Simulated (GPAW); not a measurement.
# MnSe (Fm-3m) in GPAW: further runs

Runs on MnSe. Level: PBEsol. Tasks: band structure.

Everything below comes from runs of GPAW 26.7.0. Logs are shortened: lines on timing, memory, paths and dates and some standing lists are left out, and cuts for length are marked. The log counts tension as positive stress, the text compression.

## (1) Starting point

The structure is cubic, space group Fm-3m (No. 225). The conventional cell has a = 5.469 Å, b = 5.469 Å, c = 5.469 Å, α = 90.00°, β = 90.00°, γ = 90.00°. Around Se (site symmetry m-3m) lie 6 Mn at 2.73 Å. Mn (site symmetry m-3m) has 6 Se at 2.73 Å as nearest neighbours.

The cell is a database's computed one.

## (2) Band structure, PBEsol, collinear spin, ferromagnetic start

File run.py:

```python
from ase import Atoms
from ase.dft.bandgap import bandgap
from ase.io import write
from ase.units import GPa
from gpaw import GPAW, PW, setup_paths

setup_paths.insert(0, '.')

atoms = Atoms(['Se', 'Mn'],
              cell=[[0.0, 2.7342916492, 2.7342916492],
                    [2.7342916492, 0.0, 2.7342916492],
                    [2.7342916492, 2.7342916492, 0.0]],
              scaled_positions=[[0.5, 0.5, 0.5],
                                [0.0, 0.0, 0.0]],
              pbc=True)
atoms.set_initial_magnetic_moments([0.0, 4.0])

calc = GPAW(mode=PW(600),
            xc='PBEsol',
            kpts={'size': (8, 8, 8), 'gamma': True},
            occupations={'name': 'fermi-dirac', 'width': 0.05},
            nbands=21,
            convergence={'density': 1e-05, 'energy': 1e-05},
            maxiter=150,
            txt='gpaw.txt')
atoms.calc = calc
energy = atoms.get_potential_energy()
forces = atoms.get_forces()
stress = atoms.get_stress()
calc.write('gs.gpw')
write('result.traj', atoms)
print(f'Energy: {energy:.6f} eV')
print('Forces (eV/A):')
print(forces.round(4))
print('Stress (GPa):', (stress / GPa).round(3))
print('Moments:', calc.get_magnetic_moments().round(3))
print('Fermi level:', round(calc.get_fermi_level(), 4), 'eV')
print(f'Gap: {bandgap(calc)[0]:.4f} eV, direct: {bandgap(calc, direct=True)[0]:.4f} eV')

path = atoms.cell.bandpath('GXWKGLUWLK,UX', npoints=80, eps=1e-4)
bs_calc = calc.fixed_density(kpts=path, symmetry='off', nbands=33,
                             convergence={'bands': 'CBM+6.0', 'eigenstates': 1e-6}, txt='bands.txt')
bs = bs_calc.band_structure()
bs.write('bs.json')
print(f'Gap on the path: {bandgap(bs_calc)[0]:.4f} eV')
```

Potentials or basis: PAW data sets generated in the run's folder for this functional, pw.

Launch:

```console
$ gpaw-setup -f PBEsol Mn Se
$ OMP_NUM_THREADS=1 python run.py
```

gpaw.txt:

```text
__  _  _
 | _ |_)|_||  |
 |__||  | ||/\| - 26.7.0

Input parameters:
  mode=PW(ecut=600.0),
  convergence={'density': 1e-05, 'energy': 1e-05},
  kpts=MonkhorstPack(size=(8, 8, 8), gamma=True),
  maxiter=150,
  nbands=21,
  occupations=Occupations(name='fermi-dirac', width=0.05),
  xc=XC(name='PBEsol')

Diagonalizing LCAO Hamiltonian
Converting LCAO to pw mode

                Se

       Mn

Atoms  # Å, Bohr magnetons
|   | symbol |        x |        y |        z |    initial magnetic moments |
|---|--------|----------|----------|----------|-----------------------------|
| 0 |     Se | 2.734292 | 2.734292 | 2.734292 | ( 0.0000,  0.0000,  0.0000) |
| 1 |     Mn | 0.000000 | 0.000000 | 0.000000 | ( 0.0000,  0.0000,  4.0000) |

Unit cell  # Å
| periodic |        x |        y |        z |  lengths |    angles |
|----------|----------|----------|----------|----------|-----------|
|      yes | 0.000000 | 2.734292 | 2.734292 | 3.866872 | 60.000000 |
|      yes | 2.734292 | 0.000000 | 2.734292 | 3.866872 | 60.000000 |
|      yes | 2.734292 | 2.734292 | 0.000000 | 3.866872 | 60.000000 |

Number of symmetries: 48
Symmetry operations  # r_c * U_cc + t_c -> r_c
|    | kind |            matrix            |
|----|------|------------------------------|
|  0 |  σ   |  1, 0, 0,  1, 0,-1,  1,-1, 0 |
|  1 |  C2  |  1, 0, 0,  1,-1, 0,  1, 0,-1 |
|  2 |  E   |  1, 0, 0,  0, 1, 0,  0, 0, 1 |
|  3 |  σ   |  1, 0, 0,  0, 0, 1,  0, 1, 0 |
|  4 |  C4  |  1, 0,-1,  1, 0, 0,  1,-1, 0 |
|  5 |  S6  |  1, 0,-1,  1,-1, 0,  1, 0, 0 |
|  6 |  σ   |  1, 0,-1,  0, 1,-1,  0, 0,-1 |
|  7 |  C3  |  1, 0,-1,  0, 0,-1,  0, 1,-1 |
|  8 |  S6  |  1,-1, 0,  1, 0, 0,  1, 0,-1 |
|  9 |  C4  |  1,-1, 0,  1, 0,-1,  1, 0, 0 |
| 10 |  C3  |  1,-1, 0,  0,-1, 1,  0,-1, 0 |
| 11 |  σ   |  1,-1, 0,  0,-1, 0,  0,-1, 1 |
| 12 |  σ   |  0, 1, 0,  1, 0, 0,  0, 0, 1 |
| 13 |  C4  |  0, 1, 0,  0, 1,-1, -1, 1, 0 |
| 14 |  C3  |  0, 1, 0,  0, 0, 1,  1, 0, 0 |
| 15 |  S6  |  0, 1, 0, -1, 1, 0,  0, 1,-1 |
| 16 |  C2  |  0, 1,-1,  1, 0,-1,  0, 0,-1 |
| 17 |  σ   |  0, 1,-1,  0, 1, 0, -1, 1, 0 |
| 18 |  S4  |  0, 1,-1,  0, 0,-1,  1, 0,-1 |
| 19 |  C4  |  0, 1,-1, -1, 1, 0,  0, 1, 0 |
| 20 |  C3  |  0, 0, 1,  1, 0, 0,  0, 1, 0 |
| 21 |  σ   |  0, 0, 1,  0, 1, 0,  1, 0, 0 |
| 22 |  S6  |  0, 0, 1,  0,-1, 1, -1, 0, 1 |
| 23 |  C4  |  0, 0, 1, -1, 0, 1,  0,-1, 1 |
| 24 |  S4  |  0, 0,-1,  1, 0,-1,  0, 1,-1 |
| 25 |  C3  |  0, 0,-1,  0, 1,-1,  1, 0,-1 |
| 26 |  C2  |  0, 0,-1,  0,-1, 0, -1, 0, 0 |
| 27 |  S6  |  0, 0,-1, -1, 0, 0,  0,-1, 0 |
| 28 |  S4  |  0,-1, 1,  1,-1, 0,  0,-1, 0 |
| 29 |  C4  |  0,-1, 1,  0, 0, 1, -1, 0, 1 |
| 30 |  C2  |  0,-1, 1,  0,-1, 0,  1,-1, 0 |
| 31 |  σ   |  0,-1, 1, -1, 0, 1,  0, 0, 1 |
| 32 |  C3  |  0,-1, 0,  1,-1, 0,  0,-1, 1 |
| 33 |  S6  |  0,-1, 0,  0, 0,-1, -1, 0, 0 |
| 34 |  S4  |  0,-1, 0,  0,-1, 1,  1,-1, 0 |
| 35 |  C2  |  0,-1, 0, -1, 0, 0,  0, 0,-1 |
| 36 |  C2  | -1, 1, 0,  0, 1, 0,  0, 1,-1 |
| 37 |  S6  | -1, 1, 0,  0, 1,-1,  0, 1, 0 |
| 38 |  S4  | -1, 1, 0, -1, 0, 1, -1, 0, 0 |
| 39 |  C3  | -1, 1, 0, -1, 0, 0, -1, 0, 1 |
| 40 |  S6  | -1, 0, 1,  0, 0, 1,  0,-1, 1 |
| 41 |  C2  | -1, 0, 1,  0,-1, 1,  0, 0, 1 |
| 42 |  C3  | -1, 0, 1, -1, 1, 0, -1, 0, 0 |
| 43 |  S4  | -1, 0, 1, -1, 0, 0, -1, 1, 0 |
| 44 |  C2  | -1, 0, 0,  0, 0,-1,  0,-1, 0 |
| 45 |  i   | -1, 0, 0,  0,-1, 0,  0, 0,-1 |
| 46 |  σ   | -1, 0, 0, -1, 1, 0, -1, 0, 1 |
| 47 |  C2  | -1, 0, 0, -1, 0, 1, -1, 1, 0 |

BZ-sampling:
  Number of BZ points: 512
  Number of IBZ points: 29

  Monkhorst-Pack size: [8, 8, 8]
  Monkhorst-Pack shift: [0.0625, 0.0625, 0.0625]

K-points  # in reciprocal-cell coordinates
|     |                                coordinates |     weight |
|-----|--------------------------------------------|------------|
|   0 | (  0.00000000,   0.00000000,   0.00000000) | 0.00195312 |
|   1 | (  0.12500000,   0.12500000,   0.00000000) | 0.01171875 |
|   2 | (  0.12500000,   0.12500000,   0.12500000) | 0.01562500 |
|   3 | (  0.25000000,   0.12500000,   0.12500000) | 0.02343750 |
|   4 | (  0.25000000,   0.25000000,   0.00000000) | 0.01171875 |
|   5 | (  0.25000000,   0.25000000,   0.12500000) | 0.04687500 |
|   6 | (  0.25000000,   0.25000000,   0.25000000) | 0.01562500 |
|   7 | (  0.37500000,   0.25000000,  -0.37500000) | 0.04687500 |
|   8 | (  0.37500000,   0.25000000,   0.12500000) | 0.04687500 |
|   9 | (  0.37500000,   0.25000000,   0.25000000) | 0.04687500 |
| ... |                                            |            |
|  28 | (  0.50000000,   0.50000000,   0.50000000) | 0.00781250 |

Plane wave coefficients: 1384
Cutoff: 600.0 eV

Spin-components: 2 (collinear spins)
Bands:           21
Projectors:      11
Spin-degeneracy: 1
Datatype:        complex128

Parallelization:
  kpt:    1
  domain: 1
  band:   1

Density:
  Valence electrons: 21.0
  Components: 2
  Grid points: [24 24 24]
  Charge: 0.0  # |e|

Potential:
  Grid points: [24 24 24]

species:
  Se:
    name:    Selenium
    Z:       34.0
    valence: 6
    core:    28
    charge:  0.0  # [|e|]
    compensation charges:
      type: gauss
      rc: 0.27  # [Å]
      lmax: 2
    cutoffs:
      filter: 1.77  # [Å]
      core: 2.67  # [Å]
    projectors
    | kind |    occ | energy [eV] | rcut [Å] |
    |------|--------|-------------|----------|
    |   4s |  2.000 |     -17.281 |    0.847 |
    |   4p |  4.000 |      -6.511 |    1.005 |
    |    s |        |       9.930 |    0.847 |
    |    p |        |      20.700 |    1.005 |
    |    d |        |       0.000 |    0.847 |

    Using partial waves for Se as LCAO basis

  Mn:
    name:    Manganese
    Z:       25.0
    valence: 15
    core:    10
    charge:  0.0  # [|e|]
    compensation charges:
      type: gauss
      rc: 0.38  # [Å]
      lmax: 2
    cutoffs:
      filter: 2.14  # [Å]
      core: 0.86  # [Å]
    projectors
    | kind |    occ | energy [eV] | rcut [Å] |
    |------|--------|-------------|----------|
    |   3s |  2.000 |     -85.624 |    1.275 |
    |   4s |  2.000 |      -5.124 |    1.275 |
    |   3p |  6.000 |     -54.486 |    1.281 |
    |   4p |  0.000 |      -1.348 |    1.281 |
    |   3d |  5.000 |      -6.794 |    1.138 |
    |    d |        |      20.417 |    1.138 |

    Using partial waves for Mn as LCAO basis

Reference energy: -97541.644284  # eV

eigensolver:
  PPCG
  Converge bands: occupied
  niter=2

density mixing:
  MSR1-Mixer
  Pratt-step length: 0.05
  Maximum mixing coefficient: 0.75
  Old densities: 10
  SVD Regularization: 0.005
  Good broyden scale: 1.0
  Trust region scale: 1.0
  Backstep threshold: 4.0
  History deletion threshold: 6.0
  Fourier metric: weight=20.0, sigma=0.015

occupation numbers:
  Fermi-Dirac:
    width: 0.0500  # eV

poisson solver:
  ecut: 4800.0  # eV

xc functional:
  name: PBEsol with 2 nearest neighbor stencil

convergence criteria:
- Maximum integral of absolute [dens]ity change: 1e-05 electrons / valence electron
- Maximum [total energy] change in last 3 cyles: 1e-05 eV / valence electron
- Maximum integral of absolute [eigenst]ate change: 4e-08 eV^2 / valence electron
maximum number of iterations: 150

SCF iterations
|iter     | |      energy | eigst |  dens |  magmom |
|---------|-|-------------|-------|-------|---------|
|iter:   1| |  -14.552364 | -0.02 |       |  +4.0039|
|iter:   2| |  -14.529526 | -2.28 | -1.19 |  +4.0302|
|iter:   3| |  -14.572491 | -2.84 | -1.21 |  +4.4111|
|iter:   4| |  -14.567721 | -3.11 | -1.57 |  +4.6299|
|iter:   5| |  -14.568917 | -4.44 | -2.23 |  +4.6759|
|iter:   6| |  -14.568978 | -5.49 | -2.75 |  +4.6852|
|iter:   7| |  -14.568997c| -6.18 | -3.27 |  +4.6826|
|iter:   8| |  -14.568998c| -7.07 | -3.80 |  +4.6827|
|iter:   9| |  -14.568999c| -7.82c| -4.43 |  +4.6827|
|iter:  10| |  -14.568999c| -8.29c| -5.03c|  +4.6827|

Converged in 10 steps
Energy contributions relative to reference atoms: (reference = -97541.644284)

Energy contributions:
  Kinetic:          13.261706
  Coulomb:         -11.258880
  Zero:              0.107489
  External:          0.000000
  Xc:              -16.676714
  Entropy:          -0.005199
  Spinorbit:         0.000000
  ----------------------------
  Free energy:     -14.571598
  Extrapolated:    -14.568999

dipole moment: (-12.068590, -12.068590, -12.068590)  # |e|*Ang

Total magnetic moment: (0.000000, 0.000000, 4.682719)

Local magnetic moments
|        x |        y |        z |
|----------|----------|----------|
| 0.000000 | 0.000000 | 0.057670 |  # Se   0
| 0.000000 | 0.000000 | 4.141584 |  # Mn   1

Fermi level: 6.722
Eigenvalues  # (at kpt = [0.000, 0.000, 0.000])
| band index |      eig [eV] | occ [0-1] |      eig [eV] | occ [0-1] |
|------------|---------------|-----------|---------------|-----------|
|          0 |       -74.984 |     1.000 |       -70.441 |     1.000 |
|        ... |               |           |               |           |
|          3 |       -43.904 |     1.000 |       -39.447 |     1.000 |
|          4 |        -7.796 |     1.000 |        -7.557 |     1.000 |
|          5 |         3.285 |     1.000 |         5.375 |     1.000 |
|          6 |         3.285 |     1.000 |         5.375 |     1.000 |
|          7 |         3.285 |     1.000 |         5.375 |     1.000 |
|          8 |         3.371 |     1.000 |         6.940 |     0.012 |
|          9 |         3.371 |     1.000 |         6.940 |     0.012 |
|         10 |         5.178 |     1.000 |         6.940 |     0.012 |
|         11 |         5.178 |     1.000 |         7.001 |     0.004 |
|         12 |         5.178 |     1.000 |         7.001 |     0.004 |
|         13 |         7.499 |     0.000 |         8.509 |     0.000 |
|         14 |        14.919 |     0.000 |        15.987 |     0.000 |
|         15 |        14.919 |     0.000 |        15.987 |     0.000 |
|         16 |        14.919 |     0.000 |        15.987 |     0.000 |
|         17 |        16.036 |     0.000 |        16.249 |     0.000 |
|        ... |               |           |               |           |
|         20 |        16.923 |     0.000 |        18.444 |     0.000 |

No gap
No difference between direct/indirect transitions

Forces  # eV/Ang
|        x |        y |        z |
|----------|----------|----------|
| -0.00000 | -0.00000 | -0.00000 |  # Se   0
|  0.00000 |  0.00000 | -0.00000 |  # Mn   1

Stress tensor  # eV/Ang^3
|         x |         y |         z |
|-----------|-----------|-----------|
|  0.038412 |  0.000000 | -0.000000 |
|  0.000000 |  0.038412 | -0.000000 |
| -0.000000 | -0.000000 |  0.038412 |

# Writing to gs.gpw (mode='')
```

Wall time 91 s (1 thread of Intel Xeon Platinum 8375C at 2.90GHz (Ice Lake), shared host); peak memory 0.35 GiB.

What came out:

| Property | Result |
| --- | --- |
| Free energy | -14.5716 eV |
| Pressure | -6.2 GPa |
| Band gap along the path | none (metal or under the smearing width) |
| Net moment | 4.68 μB per cell |
| Site moments | Se +0.06; Mn +4.14 μB |

Levels at the corners of the path, in eV from the Fermi level:
Spin up:
```
point  band 10  band 11  band 12  band 13  band 14  band 15  band 16
    Γ    -3.35    -1.54    -1.54    -1.54     0.78     8.20     8.20
    X    -3.15    -2.91    -2.91    -2.53     0.07     4.95    10.05
    W    -2.79    -2.79    -2.67    -2.31     3.66     5.71     6.97
    K    -2.97    -2.73    -2.49    -1.49     1.81     5.94     8.30
    Γ    -3.35    -1.54    -1.54    -1.54     0.78     8.20     8.20
    L    -3.03    -2.71     0.37     0.37     2.30     4.79     4.79
    U    -2.97    -2.73    -2.49    -1.49     1.81     5.94     8.30
    W    -2.79    -2.79    -2.67    -2.31     3.66     5.71     6.97
    L    -3.03    -2.71     0.37     0.37     2.30     4.79     4.79
    K    -2.97    -2.73    -2.49    -1.49     1.81     5.94     8.30
    U    -2.97    -2.73    -2.49    -1.49     1.81     5.94     8.30
    X    -3.15    -2.91    -2.91    -2.53     0.07     4.95    10.05
```
Spin down:
| point | band 6 | band 7 | band 8 | band 9 | band 10 | band 11 |
| --- | --- | --- | --- | --- | --- | --- |
| Γ | -1.35 | -1.35 | -1.35 | 0.22 | 0.22 | 0.22 |
| X | -5.34 | -2.97 | -2.97 | -0.75 | 0.64 | 1.23 |
| W | -4.52 | -4.52 | -3.94 | 0.83 | 0.83 | 0.90 |
| K | -4.93 | -4.57 | -3.08 | 0.17 | 1.12 | 1.17 |
| Γ | -1.35 | -1.35 | -1.35 | 0.22 | 0.22 | 0.22 |
| L | -6.13 | -3.03 | -3.03 | 1.02 | 1.02 | 1.17 |
| U | -4.93 | -4.57 | -3.08 | 0.17 | 1.12 | 1.17 |
| W | -4.52 | -4.52 | -3.94 | 0.83 | 0.83 | 0.90 |
| L | -6.13 | -3.03 | -3.03 | 1.02 | 1.02 | 1.17 |
| K | -4.93 | -4.57 | -3.08 | 0.17 | 1.12 | 1.17 |
| U | -4.93 | -4.57 | -3.08 | 0.17 | 1.12 | 1.17 |
| X | -5.34 | -2.97 | -2.97 | -0.75 | 0.64 | 1.23 |

Caveat: a cell with one magnetic atom can't hold antiferromagnetic order, which such compounds often take; semilocal functionals often make such compounds metallic where correlation or magnetic order opens a gap, which also shifts bond lengths.

## (3) Band structure, PBEsol, collinear spin, ferromagnetic start, spin-orbit coupling

run.py: that of step 2 with these lines changed.

```diff
@@ -1 +1,2 @@
+import numpy as np
 from ase import Atoms
@@ -5,2 +6,3 @@
 from gpaw import GPAW, PW, setup_paths
+from gpaw.spinorbit import soc_eigenstates
 
@@ -45 +47,7 @@
 print(f'Gap on the path: {bandgap(bs_calc)[0]:.4f} eV')
+
+soc = soc_eigenstates(bs_calc, theta=0, phi=0)
+np.savetxt('soc_bands.dat', soc.eigenvalues(), fmt='%.4f')
+mesh = soc_eigenstates('gs.gpw', theta=0, phi=0)
+np.savetxt('soc_mesh.dat', mesh.eigenvalues(), fmt='%.4f')
+print('Fermi level with spin-orbit coupling:', round(mesh.fermi_level, 4), 'eV')
```

Potentials or basis: PAW data sets generated in the run's folder for this functional, pw.

Launch:

```console
$ gpaw-setup -f PBEsol Mn Se
$ OMP_NUM_THREADS=1 python run.py
```

Run time: 1.8 min. Hardware: 1 thread of Intel Xeon Platinum 8375C at 2.90GHz (Ice Lake), shared host; peak memory 0.41 GiB.

The run converged. Its results:

```yaml
Free_energy: -14.5716 eV
Pressure: -6.2 GPa
Band_gap_along_the_path: none (metal or under the smearing width)
Net_moment: 4.68 μB per cell
Site_moments: Se +0.06; Mn +4.14 μB
```

Levels at the corners of the path, in eV from the Fermi level:
| point | band 17 | band 18 | band 19 | band 20 | band 21 | band 22 | band 23 | band 24 | band 25 | band 26 |
| --- | --- | --- | --- | --- | --- | --- | --- | --- | --- | --- |
| Γ | -1.74 | -1.39 | -1.30 | -1.24 | -1.19 | 0.20 | 0.20 | 0.24 | 0.28 | 0.30 |
| X | -2.92 | -2.92 | -2.91 | -2.91 | -2.53 | -0.75 | 0.08 | 0.64 | 1.21 | 1.24 |
| W | -2.91 | -2.79 | -2.78 | -2.67 | -2.31 | 0.82 | 0.83 | 0.92 | 1.20 | 1.25 |
| K | -3.08 | -2.97 | -2.72 | -2.49 | -1.49 | 0.17 | 1.12 | 1.18 | 1.27 | 1.44 |
| Γ | -1.74 | -1.39 | -1.30 | -1.24 | -1.19 | 0.20 | 0.20 | 0.24 | 0.28 | 0.30 |
| L | -3.02 | -2.97 | -2.70 | 0.32 | 0.42 | 1.02 | 1.02 | 1.18 | 2.31 | 2.86 |
| U | -3.06 | -2.97 | -2.72 | -2.49 | -1.48 | 0.17 | 1.11 | 1.18 | 1.27 | 1.44 |
| W | -2.91 | -2.79 | -2.78 | -2.67 | -2.31 | 0.82 | 0.83 | 0.92 | 1.20 | 1.25 |
| L | -3.02 | -2.97 | -2.70 | 0.32 | 0.42 | 1.02 | 1.02 | 1.18 | 2.31 | 2.86 |
| K | -3.08 | -2.97 | -2.72 | -2.49 | -1.49 | 0.17 | 1.12 | 1.18 | 1.27 | 1.44 |
| U | -3.06 | -2.97 | -2.72 | -2.49 | -1.48 | 0.17 | 1.11 | 1.18 | 1.27 | 1.44 |
| X | -2.92 | -2.92 | -2.91 | -2.91 | -2.53 | -0.75 | 0.08 | 0.64 | 1.21 | 1.24 |

Caveat: spin-orbit coupling was added after a scalar SCF, so levels and gaps hold it while energy, forces, pressure and moments don't; this program's spin-orbit splittings come out too wide for heavy elements; a cell with one magnetic atom can't hold antiferromagnetic order, which such compounds often take; semilocal functionals often make such compounds metallic where correlation or magnetic order opens a gap, which also shifts bond lengths.
